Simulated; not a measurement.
# EuFe2As2 (I4/mmm): a series of runs

Aim: see how the results for EuFe2As2 move with the level of theory and the settings. Levels: PBEsol, PBEsol+D3(BJ). Tasks: relaxation of cell and atoms.

Everything below comes from runs of the program. Logs are shortened: lines on timing, memory, paths and dates and some standing lists are left out, and cuts for length are marked.

## (1) The structure

Symmetry: I4/mmm, No. 139, tetragonal system. The conventional cell has a = 3.906 Å, b = 3.906 Å, c = 12.125 Å, α = 90.00°, β = 90.00°, γ = 90.00°. Eu (site symmetry 4/mmm) has 8 As at 3.23 Å and 8 Fe at 3.61 Å as nearest neighbours. Around As (site symmetry 4mm) lie 4 Fe at 2.38 Å. Fe (site symmetry -4m2) is surrounded by 4 As at 2.38 Å.

## (2) Relaxation of cell and atoms, PBEsol, collinear spin, ferromagnetic start

The input, input.yaml:

```yaml
crystal:
  lattice:
    - [-1.9531, 1.9531, 6.06235]
    - [1.9531, -1.9531, 6.06235]
    - [1.9531, 1.9531, -6.06235]
  atoms:
    - { symbol: Eu, position: [0.0, 0.0, 0.0], spin: 7.0 }
    - { symbol: As, position: [0.6375, 0.6375, 0.0] }
    - { symbol: As, position: [0.3625, 0.3625, 0.0] }
    - { symbol: Fe, position: [0.75, 0.25, 0.5], spin: 3.0 }
    - { symbol: Fe, position: [0.25, 0.75, 0.5], spin: 3.0 }
hamiltonian:
  xc: pbesol
  pseudopotentials: { kind: paw }
magnetization:
  spin_polarized: true
kpoints:
  mp_grid: { grid: [10, 10, 10] }
scf:
  occupations: { method: fermi_dirac, width: 0.05 }
output:
  forces: true
  stress: true
  eigenvalues: true
relax:
  f_tol: 0.01
  max_steps: 40
  cell: { stress_tol: 0.05 }
```

Potentials or basis: built-in PAW.

Started as:

```sh
$ dft run input.yaml --threads 2 --pin off --max-ram 5632MiB --backend cpu --events-out ev --progress --plain --runs-dir out
```

Log:

```text
Warning: RAYON_NUM_THREADS=2 ignored (pool sized by the plan → 2); use --threads N
basis.fft_grid_basis auto: the FFT boxes are laid along the combinations [[1, 0, 1], [0, 1, 1], [0, 0, 1]] of the cell's own vectors, 3.906, 3.906 and 6.662 Å long. The dense box has 27×27×45 points. Along the cell's own vectors, as sized, it would have 45×45×45, 2.78 times as many. Of the 16 symmetry operations that the crystal satisfies within crystal.symmetry.tolerance (time reversal apart; of a slab, those that keep its plane) the dense box along the cell's own vectors carries 16, and the one as laid loses 12 of those. basis.fft_grid_basis: typed keeps the cell's own vectors: state it where this run's energies or levels are differenced outside the engine with another run's, or held beside a run that keeps those vectors.
Engine: dft, x86_64-unknown-linux-gnu
Pseudopotentials: kind: paw
Pseudopotential: Eu, paw, valence charge 17, recommended cutoff 420 eV (normal), Eu.paw
Pseudopotential: As, paw, valence charge 15, recommended cutoff 420 eV (normal), As.paw
Pseudopotential: Fe, paw, valence charge 16, recommended cutoff 420 eV (normal), Fe.paw
Functional definition: PBEsol
  exchange = pbesol_x
  correlation = pbesol_c
Crystal: 5 atoms, lattice volume = 92.502 Å³
Basis set: ecut = 420 eV, 1849 PW (Γ), FFT grids on a1+a3, a2+a3, a3, exchange–correlation on 54×54×90 points (8 copies of the dense FFT grid, shifted against one another)
Bands: 56, of which v1, the nominal top of the filled ones, is band 40 counted from 1 (39 counted from 0)
Symmetry: 16 space group operations
Space group: I4/mmm (ITA 139), of the structure as read, at distance tolerance 4.5e-5 Å
Magnetic group: BNS 139.531 (UNI 1191), of the structure as read, at distance tolerance 4.5e-5 Å
k-points: 102 of 1000
Non-local potential: Eu, projectors of the file, l = 0: 3, l = 1: 2, l = 2: 2, l = 3: 3
Non-local potential: As, projectors of the file, l = 0: 2, l = 1: 2, l = 2: 3, l = 3: 1
Non-local potential: Fe, projectors of the file, l = 0: 3, l = 1: 2, l = 2: 3, l = 3: 1
PAW form: soft (Blöchl's): semilocal exchange-correlation on the pseudo side does not see the compensation charge
PAW frozen core: Eu, regenerated for the run's functional, and the local potential with it (the file was generated under x = pbe(κ = 0.804, μ = 0.2195149727645171), c = pbe(β = 0.06672455060314922))
PAW frozen core: As, regenerated for the run's functional, and the local potential with it (the file was generated under x = pbe(κ = 0.804, μ = 0.2195149727645171), c = pbe(β = 0.06672455060314922))
[... 205 lines left out ...]
  E_nonlocal   = -434.462124
  E_hartree    = 4615.092151
  E_xc         = -577.157076
  E_vxc        = -676.523573  (∫ρ·V_xc dr)
  E_paw        = -12539.347543  (= ΣΔE_a)
  E_vpaw       = -352.560503  (= ΣTr[D̂ρ^β])
  E_aug_tail   = 0.001764  (compensation charges beyond the density's cutoff)
  E_ewald      = -9782.873421
  E_core_change = 2.878092  (= ΣΔE_core)
  E_smearing   = -0.032821  (= −TS)
  E_closure    = 0.000000  (closes the sum)
  Σ components = -27191.584196   (vs F -27191.584196, Δ=0.00e0)
--- Forces (eV/Å), atoms counted from 1 ---
  atom   1  Eu     0.00000000     0.00000000     0.00000000
  atom   2  As    -0.00000000     0.00000000    -0.00139564
  atom   3  As     0.00000000    -0.00000000     0.00139564
  atom   4  Fe    -0.00000000    -0.00000000     0.00000000
  atom   5  Fe     0.00000000    -0.00000000    -0.00000000
  max |Σ_I F_I| component: 2.99e-17 eV/Å
--- Stress (GPa, compression-positive) ---
        0.016898       0.000000       0.000000
        0.000000       0.016898      -0.000000
        0.000000       0.000000      -0.000485
  P = ⅓ Tr σ = 0.0111 GPa (0.111 kbar)
--- Band table (eV; the first three rows and the last of 204) ---
  k-point 0 ↑: bands = ["-69.9876", "-69.9715", "-36.3382", "-36.3382", "-36.2548", "-36.2548", "-36.1097", "-36.0908", "-24.8000", "-19.5265", "-19.5134", "-19.5134", "-19.5055", "-19.5055", "-19.4986", "-19.4593", "-19.4562", "-19.4441", "-19.4402", "-3.5639", "-3.5217", "-3.5217", "2.8225", "5.5431", "9.7811", "12.5030", "12.5030", "12.9156", "13.1046", "13.1046", "13.6708", "15.1491", "15.4596", "15.7711", "15.8317", "15.8317", "15.8917", "15.8917", "15.9084", "15.9568", "16.0342", "16.0342", "16.1046", "16.2420", "16.7955", "18.6948", "18.6948", "19.3942", "20.0204", "20.9871", "21.1670", "21.3628", "22.0397", "22.0397", "22.1148", "26.2356"]
  k-point 1 ↑: bands = ["-69.9868", "-69.9723", "-36.3392", "-36.3295", "-36.2639", "-36.2541", "-36.1087", "-36.0916", "-24.7978", "-19.5265", "-19.5139", "-19.5136", "-19.5060", "-19.5056", "-19.4985", "-19.4588", "-19.4561", "-19.4440", "-19.4404", "-3.5601", "-3.5547", "-3.5445", "2.9977", "5.5093", "9.9617", "12.1052", "12.5119", "12.6735", "12.9912", "13.2102", "13.7739", "15.2126", "15.3974", "15.6853", "15.7577", "15.7955", "15.8498", "15.9047", "15.9227", "15.9868", "16.0482", "16.0505", "16.1103", "16.2128", "16.8742", "17.7268", "19.0119", "19.7113", "20.4337", "20.7332", "21.5294", "21.6060", "21.8192", "22.1821", "23.1096", "24.7935"]
  k-point 2 ↑: bands = ["-69.9847", "-69.9742", "-36.3421", "-36.3067", "-36.2877", "-36.2520", "-36.1061", "-36.0938", "-24.7921", "-19.5265", "-19.5152", "-19.5140", "-19.5072", "-19.5058", "-19.4983", "-19.4576", "-19.4559", "-19.4436", "-19.4408", "-3.6438", "-3.6038", "-3.5319", "3.4346", "5.4477", "10.2666", "11.5346", "11.8023", "12.5536", "13.2089", "13.3523", "13.9434", "15.1951", "15.2059", "15.5051", "15.5300", "15.6816", "15.8619", "15.9397", "15.9454", "15.9897", "16.0025", "16.1080", "16.1407", "16.2153", "16.9939", "16.9992", "19.8142", "19.9418", "20.0035", "20.2433", "21.0560", "21.8087", "21.9663", "23.6192", "24.3270", "24.3582"]
  k-point 101 ↓: bands = ["-70.0195", "-70.0035", "-36.3468", "-36.3468", "-36.2635", "-36.2635", "-36.1866", "-36.1677", "-21.8283", "-19.5311", "-19.5174", "-19.5174", "-19.5073", "-19.5073", "-19.5022", "-19.4631", "-19.4581", "-19.4462", "-19.4442", "-1.5188", "-1.2935", "-1.2935", "4.0627", "4.0885", "10.8737", "12.4952", "12.4952", "12.9456", "13.0747", "13.0747", "13.6881", "14.5797", "16.0699", "16.1509", "16.2354", "16.2354", "16.7892", "17.4399", "17.9194", "19.4037", "19.4037", "19.8135", "19.9555", "20.1518", "20.1518", "20.4688", "20.7239", "20.7305", "20.7305", "20.7874", "21.6676", "21.9682", "21.9682", "23.0345", "23.2709", "23.2709"]
--- Relaxed structure (7 steps of the walk, 7 accepted, 1 SCFs on fresh bases) ---
  F+E_penalty+E_count = -27191.58419555 eV   max|allowed force component| = 1.396e-3 eV/Å   (the final SCF, on the basis selected at the relaxed cell)
  cell:  # Å, volume = 80.0542 Å³
    - [-1.965221660549781, 1.965221660549781, 5.18204142586109]
    - [1.965221660549781, -1.965221660549781, 5.18204142586109]
    - [1.965221660549781, 1.965221660549781, -5.18204142586109]
  atoms:
    - { symbol: Eu, position: [1.135646044072506e-19, 1.135646044072502e-19, -3.08923117295614e-34] }
    - { symbol: As, position: [0.637915025360255, 0.637915025360255, -1.278258792985931e-33] }
    - { symbol: As, position: [0.36208497463974515, 0.36208497463974515, -7.406156245459174e-34] }
    - { symbol: Fe, position: [0.75, 0.25000000000000006, 0.49999999999999994] }
    - { symbol: Fe, position: [0.25000000000000006, 0.75, 0.49999999999999994] }
```

Run time: 5.9 min. Hardware: 2 threads of Intel Xeon Platinum 8124M at 3.00GHz (Skylake/Cascade Lake), shared host; peak memory 1.4 GiB.

What came out:

```
Free energy                            : -27191.5842 eV
Relaxed volume                         : 16.01 Å³/atom
Relaxed cell                           : a = 5.880 Å, b = 5.880 Å, c = 5.880 Å, α = 140.95°, β = 140.95°, γ = 56.41°
Space group after relaxing (to 0.05 Å) : I4/mmm (No. 139)
Energy gained by relaxing              : 110.7 meV/atom
Ionic steps                            : 8
Pressure after relaxing                : 0.0 GPa
Band gap on the k mesh                 : none (metal or under the smearing width)
Net moment                             : 6.83 μB per cell
Absolute moment                        : 7.02 μB per cell
Site moments                           : Eu +6.65; As -0.01; Fe -0.03 μB
```

The path:
```tsv
step	energy change (eV)	largest force (eV/Å)	volume (Å³)
1	0.0000	0.9667	92.50
2	-0.3379	0.8931	82.52
3	-0.4262	0.1754	82.02
4	-0.5000	0.5132	81.10
5	-0.5411	0.4462	80.61
6	-0.5568	0.0135	80.15
7	-0.5569	0.0014	80.05
8	-0.5534	0.0014	80.05
```

Final structure:
```xyz
5
Lattice="-1.9652 1.9652 5.1820 1.9652 -1.9652 5.1820 1.9652 1.9652 -5.1820" Properties=species:S:1:pos:R:3 pbc="T T T"
Eu    0.0000    0.0000    0.0000
As    0.0000    0.0000    6.6114
As    0.0000    0.0000    3.7527
Fe    0.0000    1.9652    2.5910
Fe    1.9652    0.0000    2.5910
```

Caveat: the plane-wave basis is chosen anew once the cell has moved, so the energies of steps on either side of that aren't comparable; spin-orbit coupling is left out, which moves the levels of the heavy elements; without U or exact exchange the f levels are misplaced, which can close gaps and shift moments and volumes; only a ferromagnetic start was run, and an antiferromagnetic order may lie lower in energy; the PAW data sets come from PBE, with cores solved anew for the run's functional, which leaves a small shift of forces and pressure. The state reached can hang on the start; a lower one may exist.

## (3) Relaxation of cell and atoms, PBEsol+D3(BJ), collinear spin, ferromagnetic start

Edit input.yaml of step 2 so:

```diff
@@ -14,2 +14,3 @@
   pseudopotentials: { kind: paw }
+  dispersion: d3bj
 magnetization:
```

Potentials or basis: built-in PAW.

Started as:

```sh
$ dft run input.yaml --threads 2 --pin off --max-ram 5632MiB --backend cpu --events-out ev --progress --plain --runs-dir out
```

Log:

```text
Warning: RAYON_NUM_THREADS=2 ignored (pool sized by the plan → 2); use --threads N
basis.fft_grid_basis auto: the FFT boxes are laid along the combinations [[1, 0, 1], [0, 1, 1], [0, 0, 1]] of the cell's own vectors, 3.906, 3.906 and 6.662 Å long. The dense box has 27×27×45 points. Along the cell's own vectors, as sized, it would have 45×45×45, 2.78 times as many. Of the 16 symmetry operations that the crystal satisfies within crystal.symmetry.tolerance (time reversal apart; of a slab, those that keep its plane) the dense box along the cell's own vectors carries 16, and the one as laid loses 12 of those. basis.fft_grid_basis: typed keeps the cell's own vectors: state it where this run's energies or levels are differenced outside the engine with another run's, or held beside a run that keeps those vectors.
[... 6 set-up lines as earlier in the session ...]
[... 262 lines left out ...]
--- Relaxed structure (8 steps of the walk, 8 accepted, 1 SCFs on fresh bases) ---
  F+E_penalty+E_count = -27193.84607762 eV   max|allowed force component| = 4.065e-4 eV/Å   (the final SCF, on the basis selected at the relaxed cell)
  cell:  # Å, volume = 76.6581 Å³
    - [-1.948770144274007, 1.948770144274007, 5.046342460043209]
    - [1.948770144274007, -1.948770144274007, 5.046342460043209]
    - [1.948770144274007, 1.948770144274007, -5.046342460043209]
  atoms:
    - { symbol: Eu, position: [-2.289176277815445e-19, -2.2891762778154426e-19, 2.1139277652348253e-34] }
    - { symbol: As, position: [0.6351019211415716, 0.6351019211415716, -1.3568629498922664e-34] }
    - { symbol: As, position: [0.36489807885842857, 0.36489807885842857, -5.66718878420129e-34] }
    - { symbol: Fe, position: [0.75, 0.25000000000000006, 0.5] }
    - { symbol: Fe, position: [0.25000000000000006, 0.75, 0.5] }
```

Run time: 6.7 min. Hardware: 2 threads of Intel Xeon Platinum 8124M at 3.00GHz (Skylake/Cascade Lake), shared host; peak memory 1.3 GiB.

Results:

* Free energy: -27193.8461 eV
* Relaxed volume: 15.33 Å³/atom
* Relaxed cell: a = 5.750 Å, b = 5.750 Å, c = 5.750 Å, α = 140.38°, β = 140.38°, γ = 57.28°
* Space group after relaxing (to 0.05 Å): I4/mmm (No. 139)
* Energy gained by relaxing: 181.1 meV/atom
* Ionic steps: 9
* Pressure after relaxing: 0.0 GPa
* Band gap on the k mesh: none (metal or under the smearing width)
* Net moment: 6.76 μB per cell
* Absolute moment: 6.97 μB per cell
* Site moments: Eu +6.61; As -0.01; Fe -0.04 μB

Step by step:
```tsv
step	energy change (eV)	largest force (eV/Å)	volume (Å³)
1	0.0000	0.9547	92.50
2	-0.5930	0.8366	81.63
3	-0.7226	0.1719	77.76
4	-0.8348	0.5004	76.41
5	-0.8926	0.3891	75.57
6	-0.9076	0.1852	76.55
7	-0.9094	0.0219	76.79
8	-0.9096	0.0004	76.66
9	-0.9053	0.0004	76.66
```

Final structure:
```
CELL_PARAMETERS angstrom
-1.94877 1.94877 5.04634
1.94877 -1.94877 5.04634
1.94877 1.94877 -5.04634
ATOMIC_POSITIONS crystal
Eu 0.00000 0.00000 0.00000
As 0.63510 0.63510 0.00000
As 0.36490 0.36490 0.00000
Fe 0.75000 0.25000 0.50000
Fe 0.25000 0.75000 0.50000
```

Caveat: the volume moved by over 15 %; the plane-wave basis is chosen anew once the cell has moved, so the energies of steps on either side of that aren't comparable; spin-orbit coupling is left out, which moves the levels of the heavy elements; without U or exact exchange the f levels are misplaced, which can close gaps and shift moments and volumes; only a ferromagnetic start was run, and an antiferromagnetic order may lie lower in energy; pairwise dispersion overbinds metals, which lowers pressure and volume; the PAW data sets come from PBE, with cores solved anew for the run's functional, which leaves a small shift of forces and pressure. The state reached can hang on the start; a lower one may exist.
